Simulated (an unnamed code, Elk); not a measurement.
## Deep levels in Sb

```
Sb
1.0
     3.08334    0.00000    0.00000
     0.00000    3.08334    0.00000
     0.00000    0.00000    3.08334
Sb
1
Cartesian
  0.0000 0.0000 0.0000
```

Structure from Materials Project entry mp-133 (possibly hypothetical), not relaxed further.

These are results of DFT, PBE, all-electron APW+lo, Dirac cores, scalar-relativistic bands (Elk 11.2.3 with local patches), not measurements.

Numerical set-up: a Γ-centred 9×9×9 k mesh, Fermi–Dirac smearing of 0.0816 eV, R·Kmax = 8 on the mean sphere radius, lmax = 10, no spin polarisation; the unnamed code's LAPW agrees with Elk's plain run of this crystal in finding no gap (where the two part, Elk's levels and gaps are left out).

Levels are Kohn–Sham eigenvalues in eV below the Fermi level. Cores are solved by the Dirac equation on point nuclei, without Breit or QED terms; the bands are scalar-relativistic. These are initial-state values: measured binding energies are usually larger (except deep s levels of the heaviest atoms), while splittings and shifts carry over better.

Sb (sphere radius 2.60 bohr, 48.94 e inside): 1s 30281.0, 2s 4602.8, 2p1/2 4305.7, 2p3/2 4053.9, 3s 898.98, 3p1/2 777.57, 3p3/2 731.10, 3d3/2 516.80, 3d5/2 507.14, 4s 144.41, 4p1/2 103.36, 4p3/2 94.77

(1) What are the spin–orbit splittings of the core shells of Sb?

Shifts from these values (positive: deeper below the Fermi level) under changes of the run:

```tsv
change	Sb 1s (eV)	Sb 4p3/2 (eV)
volume scaled by 1.03	-0.04	-0.05
volume scaled by 0.9405	+0.07	+0.10
functional revPBE	?	+0.08
```

(2) Give the missing entry: row "functional revPBE", column "Sb 1s (eV)".

Results:

(1) 2p 251.8 eV, 3p 46.5 eV, 3d 9.7 eV, 4p 8.6 eV.

(2) +1.20.

Wall times: unnamed code, 4.8 s, on one thread. The times give a sense of scale. Some hosts were shared, so the times are rough. The unnamed code was a development build.
